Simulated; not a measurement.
# Settings compared: YCuO₂

Run with:

```bash
dft run input.yaml --threads 1 --pin off --max-ram 2560MiB --backend cpu --events-out ev --progress --plain --runs-dir out
```

The input file (plane waves):

```yaml
crystal:
  lattice:
    - [3.56120985, 0.0, 0.0]
    - [-1.78060493, 3.08409408, 0.0]
    - [0.0, 0.0, 11.47553507]
  atoms:
    - { symbol: "Y", position: [0.0, 0.0, 0.0] }
    - { symbol: "Y", position: [0.0, 0.0, 0.5] }
    - { symbol: O, position: [0.3333, 0.6667, 0.0905] }
    - { symbol: O, position: [0.6666, 0.3333, 0.5905] }
    - { symbol: O, position: [0.3333, 0.6667, 0.4095] }
    - { symbol: O, position: [0.6667, 0.3334, 0.9095] }
    - { symbol: Cu, position: [0.3333, 0.6667, 0.25] }
    - { symbol: Cu, position: [0.6666, 0.3333, 0.75] }
kpoints:
  mp_grid: { grid: [6, 6, 2], shift: [0, 0, 0] }
magnetization:
  spin_polarized: true
scf:
  occupations: { method: fermi_dirac }
hamiltonian:
  pseudopotentials: { kind: paw }
  xc: r2scan
  hubbard:
    projectors: all-electron-ortho-atomic
    sites: [{ species: Cu, l: d, u_eff: 3.18 }]
basis:
  ecutwfc: 500
output:
  forces: true
  stress: true
  eigenvalues: true
relax:
  max_steps: 40
  cell: {}
```

Origin of the cell: a database entry, scaled a little.

The smearing width isn't typed, so it takes its default of 0.1 eV.

Output of this run (shortened):

```
Y: projections on atomic orbitals take those of the free atom [Ar 3d10] 4s2 4p6 4d1 5s2, of charge +0.00 (hamiltonian.pseudopotentials.projection_atoms); the dataset's partial waves leave at […]
O: projections on atomic orbitals take those of the free atom [He] 2s2 2p4, of charge +0.00 (hamiltonian.pseudopotentials.projection_atoms); the dataset's partial waves leave at most 1.9e-8 o […]
Cu: projections on atomic orbitals take those of the free atom [Ne] 3s2 3p6 3d10 4s1, of charge +0.00 (hamiltonian.pseudopotentials.projection_atoms); the dataset's partial waves leave at mos […]
band count auto-derived: 52 (N_el = 84.0; filled up to band 42; 51 by the electrons, moments and atoms)
Pseudopotentials: kind: paw
Pseudopotential: Y, paw, valence charge 11, recommended cutoff 500 eV (meta_gga), Y.paw
Pseudopotential: O, paw, valence charge 6, recommended cutoff 500 eV (meta_gga), O.paw
Pseudopotential: Cu, paw, valence charge 19, recommended cutoff 500 eV (meta_gga), Cu.paw
Functional definition: r2SCAN
  exchange = r2scan_x(k0 = k0, k1 = k1, a1 = a1)
  correlation = r2scan_c
[… 15 lines left out …]
Initial density: superposition of atomic densities (chi_scale 0.1, normalization cell, long waves kept (reshape's long-wave potential 0.06 eV rms))
Functional: x = r2scan, c = r2scan; τ floored in thin density (d = 2e-4 eV/Å³)
SCF iter   1: F=—  HF=-23265.444623 eV  Δρ=2.73e-2  dr2=3.11e0  dr2_τ=7.48e-2  dr2_m=0.00e0  M=0.000 μB ∫|m|=0.000 μB
SCF iter   2: F=—  HF=-23265.291662 eV  Δρ=1.70e-2  dr2=1.19e0  dr2_τ=1.51e-2  dr2_m=0.00e0  M=0.000 μB ∫|m|=0.000 μB  defer=109
SCF iter   3: F=—  HF=-23265.463856 eV  Δρ=1.07e-2  dr2=5.33e-1  dr2_τ=5.25e-3  dr2_m=1.51e-4  M=0.023 μB ∫|m|=0.023 μB  defer=109
SCF iter   4: F=—  HF=-23265.504644 eV  Δρ=1.08e-2  dr2=5.37e-1  dr2_τ=5.30e-3  dr2_m=1.15e-4  M=0.000 μB ∫|m|=0.003 μB  defer=77
SCF iter   5: F=—  HF=-23265.594854 eV  Δρ=8.51e-3  dr2=2.77e-1  dr2_τ=2.71e-3  dr2_m=0.00e0  M=0.000 μB ∫|m|=0.000 μB  defer=99
[… 3 lines left out …]
SCF iter   9: F=—  HF=-23265.691100 eV  Δρ=3.55e-4  dr2=5.52e-4  dr2_τ=2.20e-6  dr2_m=0.00e0  M=0.000 μB ∫|m|=0.000 μB  defer=115
SCF iter  10: F=—  HF=-23265.691197 eV  Δρ=2.00e-4  dr2=1.66e-4  dr2_τ=1.71e-6  dr2_m=0.00e0  M=0.000 μB ∫|m|=0.000 μB  defer=115
SCF iter  11: F=—  HF=-23265.691187 eV  Δρ=9.24e-5  dr2=3.25e-5  dr2_τ=1.31e-6  dr2_m=0.00e0  M=0.000 μB ∫|m|=0.000 μB  defer=115
SCF iter  12: F=—  HF=-23265.691186 eV  Δρ=2.06e-5  dr2=1.13e-6  dr2_τ=6.49e-9  dr2_m=0.00e0  M=0.000 μB ∫|m|=0.000 μB  defer=115
SCF iter  13: F=-23265.691186 eV  HF=-23265.691186 eV  Δρ=2.99e-6  dr2=5.41e-8  dr2_τ=4.58e-10  dr2_m=0.00e0  M=0.000 μB ∫|m|=0.000 μB
relax step   1: F+E_penalty+E_count = -23265.691186 eV  Δ(F+E_penalty+E_count) = +0.000e0 eV  max|allowed force component| = 1.803e-1 eV/Å  Δτ_max = 0.0000 Å  P = -2.983 GPa  Ω = 126.037 Å³ […]
relax step   2: F+E_penalty+E_count = -23265.717521 eV  Δ(F+E_penalty+E_count) = -2.633e-2 eV  max|allowed force component| = 1.946e-1 eV/Å  Δτ_max = 0.0087 Å  P = +1.462 GPa  Ω = 121.404 Å³ […]
relax step   3: F+E_penalty+E_count = -23265.725895 eV  Δ(F+E_penalty+E_count) = -8.375e-3 eV  max|allowed force component| = 1.404e-2 eV/Å  Δτ_max = 0.0053 Å  P = -0.160 GPa  Ω = 122.960 Å³ […]
relax step   4: F+E_penalty+E_count = -23265.726028 eV  Δ(F+E_penalty+E_count) = -1.322e-4 eV  max|allowed force component| = 2.396e-2 eV/Å  Δτ_max = 0.0013 Å  P = -0.069 GPa  Ω = 122.907 Å³ […]
relax step   5: F+E_penalty+E_count = -23265.726088 eV  Δ(F+E_penalty+E_count) = -6.087e-5 eV  max|allowed force component| = 2.606e-2 eV/Å  Δτ_max = 0.0018 Å  P = +0.049 GPa  Ω = 122.799 Å³ […]
relax step   6: F+E_penalty+E_count = -23265.726121 eV  Δ(F+E_penalty+E_count) = -9.348e-5 eV  max|allowed force component| = 1.292e-3 eV/Å  Δτ_max = 0.0009 Å  P = -0.007 GPa  Ω = 122.847 Å³ […]
relax step   7: F+E_penalty+E_count = -23265.724209 eV  Δ(F+E_penalty+E_count) = +1.912e-3 eV  max|allowed force component| = 1.405e-3 eV/Å  Δτ_max = 0.0000 Å  P = -0.003 GPa  Ω = 122.847 Å³  stress off target by 3.93e-3 GPa […]
SCF 8 converged in 7 iterations: F = -23265.724209 eV  dr2 = 1.11e-11
basis re-selected at this cell: Δ(F+E_penalty+E_count) = +1.912e-3 eV, ΔP = +0.004 GPa vs the last step (what re-selecting the basis moved, of the pressure what is left beyond the Pulay corre […]
SCF converged after 7 iterations
Magnetization: 0.0000 μB (42.0000 up, 42.0000 down)
Absolute magnetization: 0.0000 μB (∫|ρ↑−ρ↓|)
Spin contamination: 0.0000 ħ² per cell (⟨S²⟩ above its minimum at these occupations)
Per-site moments (μB) at R_I (Å): [(0.0, 0.940673), (0.0, 0.940673), (0.0, 0.753064), (0.0, 0.753064), (0.0, 0.753064), (0.0, 0.753064), (0.0, 0.753064), (0.0, 0.753064)]
Free energy (F): -23265.724209 eV
Harris-Foulkes:  -23265.724209 eV  (|F-HF|=1.46e-11)
Internal energy: -23265.724209 eV  (E = F + TS)
E sigma→0 (E₀):  -23265.724209 eV
Entropy (-TS):   -0.000000 eV (-0.000 meV/atom)
Fermi energy:    9.621583 eV
--- Per-component energies (eV) ---
  E_band       = -1310.070744
  E_kinetic    = 1918.316325
  E_local      = -13663.892627  (includes V_loc(G=0)·N_el)
  E_nonlocal   = 1096.059041
  E_hartree    = 5834.914824
  E_xc         = -797.899290
  E_vxc        = -1116.808050  (∫ρ·V_xc dr)
  E_hubbard    = 0.829992  (on-site DFT+U / exact-exchange correction)
  E_vhub       = -29.192791  (the Hubbard potential's part of the band-sum identity)
  E_paw        = -9692.967612  (= ΣΔE_a)
  E_vpaw       = -1253.655936  (= ΣTr[D̂ρ^β])
  E_aug_tail   = 0.004283  (compensation charges beyond the density's cutoff)
  E_vtau       = 69.269421  (kinetic-family band-sum trace: ∫τ·v_τ [+ j·A + Jᵃ·Aᵃ] dr)
  E_ewald      = -7960.051259
  E_core_change = -1.037887  (= ΣΔE_core)
  E_smearing   = -0.000000  (= −TS)
  Σ components = -23265.724209   (vs F -23265.724209, Δ=0.00e0)
--- Forces (eV/Å), atoms counted from 1 ---
  atom   1  Y     -0.000116     0.000192    -0.000002
  atom   2  Y     -0.000226    -0.000000     0.000002
  atom   3  O      0.000054    -0.000092     0.001402
  atom   4  O      0.000121     0.000026     0.001404
  atom   5  O      0.000103    -0.000007    -0.001402
  atom   6  O      0.000043    -0.000109    -0.001405
  atom   7  Cu     0.000012    -0.000007    -0.000000
  atom   8  Cu     0.000010    -0.000004     0.000000
  max |Σ_I F_I| component: 8.34e-7 eV/Å
--- Stress (GPa, compression-positive) ---
       -0.003761      -0.000089      -0.000041
       -0.000089      -0.003882      -0.000070
       -0.000041      -0.000070      -0.000973
  P = ⅓ Tr σ = -0.0029 GPa (-0.029 kbar)
Occupation matrices written to <dir>
--- Relaxed structure (6 steps of the walk, 5 accepted, 1 SCFs on fresh bases) ---
  F+E_penalty+E_count = -23265.724209 eV   max|allowed force component| = 1.405e-3 eV/Å   (the final SCF, on the basis selected at the relaxed cell)
  cell:  # Å, volume = 122.8474 Å³
    - [3.524066, 2.648e-6, 1.019e-5]
    - [-1.762031, 3.051932, 1.020e-5]
    - [3.286e-5, 5.696e-5, 11.422125]
  atoms:
    - { symbol: Y, position: [-1.737e-5, 1.371e-5, 1.709e-8] }
    - { symbol: Y, position: [-2.604e-5, 5.026e-6, 0.500000] }
    - { symbol: O, position: [0.333312, 0.666685, 0.090169] }
    - { symbol: O, position: [0.666628, 0.333334, 0.590169] }
    - { symbol: O, position: [0.333303, 0.666675, 0.409831] }
    - { symbol: O, position: [0.666653, 0.333359, 0.909831] }
    - { symbol: Cu, position: [0.333307, 0.666681, 0.250000] }
    - { symbol: Cu, position: [0.666640, 0.333347, 0.750000] }
```

The same input was run again with these changes:

1. `hamiltonian.hubbard` { projectors: all-electron-ortho-atomic, sites: [{ species: Cu, l: d, u_eff: 3.18 }] } → { sites: [{ species: Cu, l: d, u_eff: 1.0 }], double_counting: amf }
2. `scf.mixing.preconditioner` default → local_kerker

| run | end | SCF iterations | volume (Å³/atom) | max force component (eV/Å) | moment (μB) | ΔE(σ→0) (meV/atom) |
| --- | --- | --- | --- | --- | --- | --- |
| base | converged | 57 | 15.36 | 0.001 | 0.00 | 0 |
| 1 | converged | 53 | 15.31 | 0.000 | 0.00 | – |
| 2 | cut by time | 38 | – | – | – | – |

Energies are compared only where functional, datasets, charge and starting cell are the same.

Caveats of the base run: spin is on but no moment was typed.

Time of the base run: 3.5 min on 1 thread of Intel(R) Xeon(R) 6975P-C (Granite Rapids), on a shared host, peak memory 1.2 GiB, from the program's own first density.
